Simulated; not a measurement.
A crystal relaxed with r2SCAN in a PAW code has space group Immm (No. 71) and a = 4.316 Å, b = 6.456 Å, c = 7.548 Å.

| atom | site | x | y | z |
| --- | --- | --- | --- | --- |
| Cs | 4i | 0.0000 | 0.0000 | 0.2541 |
| Xx | 4g | 0.5000 | 0.1159 | 0.5000 |

r2SCAN gives an indirect gap of 2.13 eV, from Γ to Γ–Y₀ (0.23 of the way from Γ); the least direct gap is 2.21 eV at Γ–Y₀ (0.20 of the way from Γ). The PBE gap is indirect, 1.75 eV (Γ to Γ–Y₀ (0.20 of the way from Γ)), below the direct gap of 1.82 eV at Γ–Y₀ (0.20 of the way from Γ). The LDA gap is indirect, 1.51 eV (Γ to Γ–Y₀ (0.23 of the way from Γ)), below the direct gap of 1.58 eV at Γ–Y₀ (0.20 of the way from Γ). Meshes: r2SCAN 8×8×8, PBE 8×8×8, LDA 8×8×8.

Q: Which element is Xx?
A. S
B. Se
C. Te
D. O

A: D. Xx is O: a 4-atom cell of Cs₂O₂ (Immm) from a materials database. Cs has 6 O at 2.94–3.13 Å; O has 1 O at 1.50 Å and 6 Cs at 2.94–3.13 Å.

No spin polarisation and no zero-point or thermal motion.

Spin-orbit coupling is left out.

Where an edge lies off the special points, it is a point of the mesh or the k point where a search put PBE's edge or least direct gap, reused for the other functionals, whose own edges may lie a little apart; PBE's own value is read along its path and can be a few hundredths of an eV high.

Wall-clock times with 4 atoms in the input: LDA single point, 7 s; PBE band structure, 7.9 s; r2SCAN single point, 15 s; PBE relaxation, 16 s; r2SCAN relaxation, 30 s. They ran on 2 threads of Arm Neoverse V2. The times give a sense of scale, and aren't a controlled comparison. The hosts were shared, so the times are rough. The program was a development build.
